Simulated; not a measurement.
input.yaml

```yaml
crystal:
  lattice:
    - [4.3020888468, 0.0, 0.0]
    - [0.0, 4.3020888468, 0.0]
    - [0.0, 0.0, 4.3020888468]
  atoms:
    - { symbol: Ti, position: [0.5, 0.5, 0.0] }
    - { symbol: Ti, position: [0.5, 0.0, 0.5] }
    - { symbol: Ti, position: [0.0, 0.5, 0.5] }
    - { symbol: Sn, position: [0.0, 0.0, 0.0] }
basis:
  ecutwfc: 420
kpoints:
  mp_grid: { grid: [10, 10, 10] }
hamiltonian:
  xc: pbesol
scf:
  occupations: { method: gaussian, width: 0.1 }
output:
  forces: true
  stress: true
  eigenvalues: true
  populations: true
```

Command:
```bash
dft run input.yaml --threads 1 --pin off --max-ram 1331MiB --backend cpu --events-out ev --progress --plain --runs-dir out
```

Level of theory: DFT PBEsol, scalar-relativistic, plane waves, PAW.

Abridged output (iterations and final results):

```
SCF iter   1: F=—  HF=-13372.309587 eV  |F-HF|=—  |Δ(HF+E_count)|=         —  Δρ=9.58e-3  dr2=7.83e-2  ethr=1.77e-3  ⟨swp⟩=5.3  Hψ=7165  notcnv=0
SCF iter   2: F=—  HF=-13372.291264 eV  |F-HF|=—  |Δ(HF+E_count)|=   1.83e-2  Δρ=3.15e-3  dr2=9.43e-3  ethr=1.57e-4  ⟨swp⟩=2.0  Hψ=2651  notcnv=0
SCF iter   3: F=—  HF=-13372.289030 eV  |F-HF|=—  |Δ(HF+E_count)|=   2.23e-3  Δρ=6.91e-4  dr2=5.06e-4  ethr=1.89e-5  ⟨swp⟩=2.0  Hψ=2090  notcnv=0
SCF iter   4: F=—  HF=-13372.288956 eV  |F-HF|=—  |Δ(HF+E_count)|=   7.40e-5  Δρ=1.45e-4  dr2=2.54e-5  ethr=1.01e-6  ⟨swp⟩=2.0  Hψ=2148  notcnv=0
SCF iter   5: F=—  HF=-13372.288788 eV  |F-HF|=—  |Δ(HF+E_count)|=   1.68e-4  Δρ=3.16e-5  dr2=1.70e-6  ethr=5.08e-8  ⟨swp⟩=2.0  Hψ=2088  notcnv=0
SCF iter   6: F=-13372.288788 eV  HF=-13372.288788 eV  |F-HF|=6.08e-8  |Δ(HF+E_count)|=   3.76e-7  Δρ=9.87e-6  dr2=7.82e-8  ethr=2.00e-10  ⟨swp⟩=5.9  Hψ=7616  notcnv=0
SCF 1 converged in 6 iterations: F = -13372.288788 eV  dr2 = 7.82e-8
SCF converged after 6 iterations
Free energy (F): -13372.288788 eV
Harris-Foulkes:  -13372.288788 eV  (|F-HF|=6.08e-8)
Internal energy: -13372.260278 eV  (E = F + TS)
E sigma→0 (E₀):  -13372.274533 eV
Entropy (-TS):   -0.028510 eV (-7.128 meV/atom)
Fermi energy:    12.301883 eV
--- Per-component energies (eV) ---
  E_band       = -568.336441
  E_kinetic    = 997.725406
  E_local      = -3286.020229  (includes V_loc(G=0)·N_el)
  E_nonlocal   = -0.311392
  E_hartree    = 1524.435408
  E_xc         = -666.186551
  E_vxc        = -457.615174  (∫ρ·V_xc dr)
  E_paw        = -7135.621993  (= ΣΔE_a)
  E_vpaw       = -870.999596  (= ΣTr[D̂ρ^β])
  E_aug_tail   = 0.000335  (compensation charges beyond the density's cutoff)
  E_ewald      = -4806.984254
  E_core_change = 0.702993  (= ΣΔE_core)
  E_smearing   = -0.028510  (= −TS)
--- Forces (eV/Å), atoms counted from 1 ---
  atom   1  Ti     0.00000000     0.00000000     0.00000000
  atom   2  Ti     0.00000000     0.00000000     0.00000000
  atom   3  Ti     0.00000000     0.00000000     0.00000000
  atom   4  Sn     0.00000000     0.00000000     0.00000000
--- Stress (GPa, compression-positive) ---
      -12.665906       0.000000       0.000000
        0.000000     -12.665906       0.000000
        0.000000       0.000000     -12.665906
  P = ⅓ Tr σ = -12.6659 GPa (-126.659 kbar)
--- Band table (eV; the first three rows and the last of 56) ---
  k-point 0: bands = ["-44.4588", "-44.3880", "-44.3880", "-20.9335", "-20.9335", "-20.9335", "-20.8198", "-20.8198", "-20.8198", "-20.5402", "-20.5402", "-20.5402", "-8.5590", "-8.5590", "-8.5589", "-8.5589", "-8.5589", "3.1802", "9.5538", "10.7251", "10.7251", "11.3547", "11.3547", "11.3547", "11.8380", "11.8380", "11.8380", "13.6357", "13.6357", "13.6357"]
  k-point 1: bands = ["-44.4572", "-44.3895", "-44.3880", "-20.9299", "-20.9299", "-20.9291", "-20.8211", "-20.8211", "-20.8203", "-20.5460", "-20.5426", "-20.5426", "-8.5588", "-8.5585", "-8.5584", "-8.5584", "-8.5573", "3.2550", "9.5307", "10.3735", "10.8011", "11.1934", "11.1934", "11.3838", "11.9535", "11.9535", "12.0109", "13.5883", "13.7571", "13.7571"]
  k-point 2: bands = ["-44.4528", "-44.3939", "-44.3879", "-20.9200", "-20.9200", "-20.9169", "-20.8251", "-20.8251", "-20.8218", "-20.5618", "-20.5490", "-20.5490", "-8.5586", "-8.5572", "-8.5572", "-8.5571", "-8.5529", "3.4703", "9.0946", "10.1237", "10.9169", "10.9169", "11.0191", "11.4657", "12.1426", "12.1426", "12.2737", "13.4588", "13.9838", "13.9838"]
  k-point 55: bands = ["-44.4111", "-44.4111", "-44.4111", "-20.9774", "-20.9774", "-20.9774", "-20.8582", "-20.7214", "-20.7214", "-20.7214", "-20.4818", "-20.4818", "-8.5651", "-8.5651", "-8.5651", "-8.5333", "-8.5333", "5.0394", "9.9133", "9.9133", "9.9133", "10.4625", "10.4625", "10.4625", "12.7022", "12.7565", "12.7565", "12.7565", "13.7094", "13.7094"]
--- Löwdin populations: 4 sites ---
  site symbol q [e]
     0     Ti     11.6361
     1     Ti     11.6361
     2     Ti     11.6361
     3     Sn     14.7209
  spilling = 0.007414 (of n_electrons = 50.000000)
```

The run converged.

Time and hardware: the PBEsol single point behind this (4 atoms in its input) needed 15 s of wall time on one thread (processor not recorded). The program was a development build.
